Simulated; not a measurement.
Input, command and steps of a relaxation.

```yaml
crystal:
  lattice:
    - [-5.4338342044, -5.4338342044, 5.4338342044]
    - [5.4338342044, -5.4338342044, -5.4338342044]
    - [5.4338342044, 5.4338342044, 5.4338342044]
  atoms:
    - { symbol: Si, position: [0.25, 0.75, 0.75] }
    - { symbol: Si, position: [0.0, 0.75, 0.0] }
    - { symbol: Si, position: [0.5, 0.5, 0.75] }
    - { symbol: Si, position: [0.25, 0.5, 0.0] }
    - { symbol: Si, position: [0.0, 0.5, 0.25] }
    - { symbol: Si, position: [0.75, 0.75, 0.25] }
    - { symbol: Si, position: [0.5, 0.75, 0.5] }
    - { symbol: Si, position: [0.0, 0.0, 0.75] }
    - { symbol: Si, position: [0.75, 0.25, 0.75] }
    - { symbol: Si, position: [0.5, 0.25, 0.0] }
    - { symbol: Si, position: [0.25, 0.25, 0.25] }
    - { symbol: Si, position: [0.0, 0.25, 0.5] }
    - { symbol: Si, position: [0.75, 0.5, 0.5] }
    - { symbol: Si, position: [0.75, 0.0, 0.0] }
    - { symbol: Si, position: [0.5, 0.0, 0.25] }
    - { symbol: Si, position: [0.25, 0.0, 0.5] }
    - { symbol: Si, position: [0.25, 0.75, 0.5] }
    - { symbol: Si, position: [0.0, 0.75, 0.75] }
    - { symbol: Si, position: [0.5, 0.5, 0.5] }
    - { symbol: Si, position: [0.25, 0.5, 0.75] }
    - { symbol: Si, position: [0.0, 0.5, 0.0] }
    - { symbol: Si, position: [0.75, 0.75, 0.0] }
    - { symbol: Si, position: [0.5, 0.75, 0.25] }
    - { symbol: Si, position: [0.0, 0.0, 0.5] }
    - { symbol: Si, position: [0.75, 0.25, 0.5] }
    - { symbol: Si, position: [0.5, 0.25, 0.75] }
    - { symbol: Si, position: [0.25, 0.25, 0.0] }
    - { symbol: Si, position: [0.0, 0.25, 0.25] }
    - { symbol: Si, position: [0.75, 0.5, 0.25] }
    - { symbol: Si, position: [0.75, 0.0, 0.75] }
    - { symbol: Si, position: [0.5, 0.0, 0.0] }
    - { symbol: Si, position: [0.25, 0.0, 0.25] }
    - { symbol: K, position: [0.0036714962, 0.0158743384, 0.0126860394] }
total_charge: 1
basis:
  ecutwfc: 420
  xc_grid: 2
kpoints:
  mp_grid: { grid: [2, 2, 2], shift: [0.5, 0.5, 0.5] }
hamiltonian:
  xc: pbesol
scf:
  occupations: { method: gaussian, width: 0.02 }
output:
  forces: true
  stress: false
  eigenvalues: true
  write_density: true
  write_potential: true
  elf: true
  volumetric_format: npy
relax:
  adjacent_minimum: "off"
  f_tol: 0.02
  max_steps: 60
```

```bash
dft run input.yaml --threads 8 --pin off --max-ram 20480MiB --backend cpu --events-out ev --progress --plain --runs-dir out
```

All numbers below come from DFT PBEsol, scalar-relativistic, plane waves, PAW.

The cell holds a point defect: K interstitial, charge +1.

Of 5 frames 4 are shown, positions in Å and forces in eV/Å; the SCF threshold varies from step to step.

```xyz
33
Lattice="-5.4338 -5.4338 5.4338 5.4338 -5.4338 -5.4338 5.4338 5.4338 5.4338" Properties=species:S:1:pos:R:3:forces:R:3 pbc="T T T" step=1 free_energy_over_end_meV_per_atom=57.04
Si    6.7923   -1.3585    1.3585   -0.0162   -0.0252    0.0240
Si    4.0754   -4.0754   -4.0754   -1.4559    1.3596    1.3210
Si    4.0754   -1.3585    4.0754   -0.0190    0.0251   -0.0232
Si    1.3585   -4.0754   -1.3585    0.0328   -0.0572   -0.0315
Si    4.0754   -1.3585   -1.3585    0.0780   -0.0282   -0.0290
Si    1.3585   -6.7923    1.3585    0.0322    0.0424    0.0292
Si    4.0754   -4.0754    1.3585   -0.0188    0.0215   -0.0318
Si    4.0754    4.0754    4.0754   -1.6626   -1.4747   -1.5171
Si    1.3585   -1.3585    6.7923    0.0341   -0.0323   -0.0513
Si   -1.3585   -4.0754    1.3585   -0.0200   -0.0444    0.0220
Si    1.3585   -1.3585    1.3585    2.3363   -2.4960    2.5557
Si    4.0754    1.3585    1.3585    0.0763    0.0252    0.0244
Si    1.3585   -4.0754    4.0754   -0.0099    0.0216   -0.0230
Si   -4.0754   -4.0754    4.0754    2.0090    2.2590   -2.2062
Si   -1.3585   -1.3585    4.0754   -0.0205   -0.0240    0.0371
Si    1.3585    1.3585    4.0754    0.0311    0.0285    0.0479
Si    5.4338   -2.7169    0.0000    0.0024    0.0003    0.0061
Si    8.1508    0.0000    0.0000   -0.8202    0.0056   -0.0002
Si    2.7169   -2.7169    2.7169    0.0642   -0.0713    0.0737
Si    5.4338    0.0000    2.7169    0.0010   -0.0056    0.0003
Si    2.7169   -2.7169   -2.7169   -0.0552    0.0610    0.0640
Si    0.0000   -8.1508    0.0000   -0.0328    1.1127   -0.0098
Si    2.7169   -5.4338    0.0000   -0.0024   -0.0008    0.0025
Si    2.7169    2.7169    2.7169   -0.0570   -0.0641   -0.0619
Si    0.0000   -2.7169    5.4338    0.0025    0.0012   -0.0036
Si    2.7169    0.0000    5.4338   -0.0024   -0.0009    0.0000
Si    0.0000   -2.7169    0.0000   -0.0449   -1.4148    0.0191
Si    2.7169    0.0000    0.0000    1.9472    0.0181    0.0096
Si    0.0000   -5.4338    2.7169    0.0038    0.0042   -0.0005
Si    0.0000    0.0000    8.1508   -0.0422    0.0242   -1.2407
Si   -2.7169   -2.7169    2.7169    0.0625    0.0681   -0.0669
Si    0.0000    0.0000    2.7169   -0.0344   -0.0042    1.2673
K     0.1352   -0.0373    0.0026   -2.3988    0.6658   -0.2073
33
Lattice="-5.4338 -5.4338 5.4338 5.4338 -5.4338 -5.4338 5.4338 5.4338 5.4338" Properties=species:S:1:pos:R:3:forces:R:3 pbc="T T T" step=2 free_energy_over_end_meV_per_atom=7.31
Si    6.7875   -1.3513    1.3505   -0.0154    0.0264   -0.0271
Si    3.9828   -3.9815   -3.9819   -0.3019    0.3147    0.3233
Si    4.0790   -1.3375    4.0755    0.0220    0.0038    0.0165
Si    1.3549   -4.1018   -1.3520   -0.0203    0.0072    0.0304
Si    4.1145   -1.3540   -1.3531   -0.0228    0.0149    0.0196
Si    1.3542   -6.7752    1.3515   -0.0248    0.0025   -0.0312
Si    4.0770   -4.0744    1.3324    0.0204   -0.0152    0.0015
Si    3.9838    3.9843    3.9832   -0.3761   -0.4030   -0.3943
Si    1.3541   -1.3521    6.7723   -0.0262    0.0319    0.0014
Si   -1.3558   -4.1073    1.3593    0.0213    0.0089   -0.0110
Si    1.4271   -1.4330    1.4341    0.9179   -0.9134    0.9103
Si    4.1167    1.3544    1.3553   -0.0248   -0.0167   -0.0118
Si    1.3531   -4.0824    4.0815   -0.0164   -0.0241    0.0236
Si   -4.0000   -3.9920    3.9926    0.7416    0.7210   -0.7254
Si   -1.3542   -1.3586    4.1025    0.0233    0.0128   -0.0032
Si    1.3554    1.3517    4.0991   -0.0190   -0.0298   -0.0032
Si    5.4441   -2.7159    0.0050    0.0047   -0.0014   -0.0091
Si    8.1283    0.0017    0.0000   -0.5689   -0.0028   -0.0015
Si    2.7726   -2.7701    2.7692   -0.0343    0.0346   -0.0346
Si    5.4435   -0.0076    2.7163    0.0069    0.0074   -0.0004
Si    2.6533   -2.6473   -2.6445   -0.0013   -0.0102   -0.0154
Si   -0.0089   -8.1036    0.0007    0.0198    0.4977    0.0024
Si    2.7172   -5.4363    0.0019    0.0096   -0.0015   -0.0030
Si    2.6554    2.6457    2.6481    0.0030    0.0196    0.0154
Si    0.0116   -2.7180    5.4299    0.0037   -0.0044    0.0083
Si    2.7174   -0.0038    5.4331    0.0098   -0.0006    0.0021
Si   -0.0112   -2.7784   -0.0012    0.0289   -0.4645   -0.0095
Si    2.7881    0.0042   -0.0006    0.5221   -0.0117   -0.0052
Si    0.0122   -5.4325    2.7182    0.0016   -0.0100    0.0023
Si   -0.0098    0.0019    8.0969    0.0258   -0.0127   -0.4835
Si   -2.6542   -2.6603    2.6591   -0.0299   -0.0253    0.0262
Si   -0.0103    0.0037    2.7730    0.0227   -0.0009    0.4685
K     0.0617   -0.0159    0.0006   -0.9230    0.2448   -0.0820
33
Lattice="-5.4338 -5.4338 5.4338 5.4338 -5.4338 -5.4338 5.4338 5.4338 5.4338" Properties=species:S:1:pos:R:3:forces:R:3 pbc="T T T" step=3 free_energy_over_end_meV_per_atom=0.10
Si    6.7576   -1.3527    1.3508   -0.0040   -0.0241    0.0280
Si    3.9543   -3.9563   -3.9569   -0.0410    0.0623    0.0622
Si    4.0857   -1.3219    4.0779   -0.0144    0.0014    0.0037
Si    1.3587   -4.1128   -1.3503    0.0010    0.0098   -0.0209
Si    4.1144   -1.3564   -1.3536   -0.0139    0.0038   -0.0032
Si    1.3571   -6.7557    1.3496    0.0103   -0.0055    0.0274
Si    4.0850   -4.0790    1.3216   -0.0077   -0.0065   -0.0006
Si    3.9505    3.9538    3.9533    0.0110   -0.0216   -0.0212
Si    1.3569   -1.3512    6.7552    0.0108   -0.0240    0.0079
Si   -1.3478   -4.1127    1.3566   -0.0090    0.0029   -0.0124
Si    1.4912   -1.4935    1.4943   -0.0868    0.1141   -0.1252
Si    4.1143    1.3525    1.3554   -0.0124    0.0001   -0.0072
Si    1.3239   -4.0830    4.0812   -0.0056    0.0237   -0.0198
Si   -3.9460   -3.9425    3.9433   -0.0691   -0.1074    0.0966
Si   -1.3472   -1.3578    4.1124   -0.0151    0.0100   -0.0022
Si    1.3589    1.3487    4.1123    0.0000    0.0238   -0.0075
Si    5.4397   -2.7190   -0.0019   -0.0153    0.0017   -0.0037
Si    8.0563   -0.0006   -0.0009    0.0842   -0.0024    0.0006
Si    2.8106   -2.8099    2.8096    0.0658   -0.0583    0.0540
Si    5.4401    0.0005    2.7172   -0.0141    0.0088    0.0000
Si    2.6310   -2.6311   -2.6314    0.0116    0.0040    0.0103
Si    0.0027   -8.0575   -0.0027    0.0085   -0.0281   -0.0008
Si    2.7250   -5.4355   -0.0005   -0.0131    0.0048   -0.0007
Si    2.6292    2.6293    2.6290    0.0050   -0.0213   -0.0158
Si    0.0055   -2.7195    5.4361   -0.0150    0.0059    0.0041
Si    2.7251   -0.0012    5.4346   -0.0134    0.0043    0.0013
Si    0.0035   -2.8086    0.0020    0.0044   -0.0338    0.0040
Si    2.8088   -0.0015    0.0004    0.0696    0.0018    0.0023
Si    0.0051   -5.4374    2.7177   -0.0163    0.0008   -0.0039
Si    0.0024    0.0014    8.0582    0.0057    0.0017    0.0138
Si   -2.6244   -2.6251    2.6249    0.0521    0.0340   -0.0391
Si    0.0037   -0.0033    2.8092    0.0074   -0.0031    0.0215
K     0.0095   -0.0040    0.0039    0.0187    0.0163   -0.0536
33
Lattice="-5.4338 -5.4338 5.4338 5.4338 -5.4338 -5.4338 5.4338 5.4338 5.4338" Properties=species:S:1:pos:R:3:forces:R:3 pbc="T T T" step=5 free_energy_over_end_meV_per_atom=0.00
Si    6.7597   -1.3546    1.3536    0.0000   -0.0001    0.0000
Si    3.9536   -3.9507   -3.9495    0.0006   -0.0002    0.0002
Si    4.0843   -1.3228    4.0803    0.0007   -0.0002    0.0003
Si    1.3576   -4.1131   -1.3534    0.0001    0.0008   -0.0001
Si    4.1161   -1.3547   -1.3534    0.0001    0.0002    0.0001
Si    1.3575   -6.7567    1.3536    0.0002   -0.0009   -0.0001
Si    4.0843   -4.0814    1.3216    0.0005   -0.0003    0.0002
Si    3.9536    3.9484    3.9496    0.0007    0.0004    0.0008
Si    1.3575   -1.3546    6.7557    0.0002   -0.0001    0.0012
Si   -1.3495   -4.1135    1.3537    0.0002    0.0001   -0.0002
Si    1.4886   -1.4856    1.4845   -0.0020    0.0016   -0.0011
Si    4.1163    1.3524    1.3536    0.0002    0.0000   -0.0001
Si    1.3260   -4.0814    4.0804   -0.0002   -0.0002    0.0000
Si   -3.9453   -3.9505    3.9495   -0.0013   -0.0008    0.0012
Si   -1.3496   -1.3548    4.1123    0.0004    0.0002   -0.0001
Si    1.3576    1.3524    4.1121    0.0001    0.0000   -0.0007
Si    5.4380   -2.7180    0.0000   -0.0003    0.0002    0.0005
Si    8.0622   -0.0011    0.0001   -0.0029    0.0001   -0.0002
Si    2.8117   -2.8087    2.8075    0.0003   -0.0004    0.0009
Si    5.4380   -0.0011    2.7171   -0.0006   -0.0004   -0.0005
Si    2.6305   -2.6275   -2.6264   -0.0010    0.0002    0.0004
Si    0.0040   -8.0590   -0.0001    0.0003    0.0022    0.0006
Si    2.7208   -5.4350    0.0001    0.0006   -0.0001    0.0000
Si    2.6306    2.6252    2.6264   -0.0010    0.0001    0.0003
Si    0.0042   -2.7180    5.4340   -0.0007   -0.0003   -0.0006
Si    2.7209   -0.0012    5.4339    0.0006    0.0003   -0.0001
Si    0.0039   -2.8110    0.0002    0.0015   -0.0017   -0.0009
Si    2.8139   -0.0010    0.0001    0.0022   -0.0010   -0.0001
Si    0.0042   -5.4351    2.7171   -0.0004    0.0006   -0.0001
Si    0.0039   -0.0009    8.0580    0.0009   -0.0012   -0.0025
Si   -2.6222   -2.6275    2.6263   -0.0002    0.0004    0.0001
Si    0.0040   -0.0012    2.8100    0.0009    0.0003    0.0015
K     0.0043   -0.0012    0.0002   -0.0006    0.0003   -0.0007
```

The run took 11 s on 8 threads of AMD EPYC 9R45 96-Core Processor (Zen 5) (shared host), peak memory 1.6 GiB.